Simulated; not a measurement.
## K₂PtCl₆, a database entry at a rescaled volume

```
K Pt Cl
1.0
     0.00000    4.77924    4.77924
     4.77924    0.00000    4.77924
     4.77924    4.77924    0.00000
K Pt Cl
2 1 6
Direct
  0.25000 0.25000 0.25000
  0.75000 0.75000 0.75000
  0.00000 0.00000 0.00000
  0.76027 0.23973 0.23973
  0.23973 0.76027 0.23973
  0.23973 0.76027 0.76027
  0.76027 0.23973 0.76027
  0.23973 0.23973 0.76027
  0.76027 0.76027 0.23973
```

Single point with r2SCAN, no spin polarisation. Cutoff 500 eV, PAW datasets, 5×5×5 Γ-centred k mesh, fermi-dirac filling (width 0.1 eV).

Is it stable against the elements?

-1.45 eV an atom against the elements' usual phases (free molecules for gases, crystals otherwise, with no correction for O₂ or N₂), so it is bound against them; other compounds may still compete. Relaxing would lower it.

What is the band gap?

The gap is 2.10 eV, direct at the points sampled. A semilocal functional usually gives too small a gap.

Is the cell too large or too small?

The pressure is 3.1 GPa (compression positive), so with the atoms held at these fractions the cell would first expand.

What is the character of the valence top and the conduction bottom?

Within 0.7 eV of the edges, the states project mainly on Cl p (81 %) and Pt d (18 %) below the gap and on Cl p (54 %) and Pt d (39 %) above it.

Which atom feels the largest force, and which way?

The largest is on Cl6 (and as large on other atoms): 0.53 eV/Å, components (-0.53, 0.00, 0.00). It makes 180° with the line to a nearest neighbour, Pt3 at 2.29 Å, pointing away from it.

Origin: a database entry at a rescaled volume. Caveats: no spin-orbit coupling, which can shift this gap by tenths of an eV; the mesh misses a band edge that the path finds.

Cost: the run behind this (9 atoms in its input) took 73 s on one thread (processor not recorded). The program was a development build.
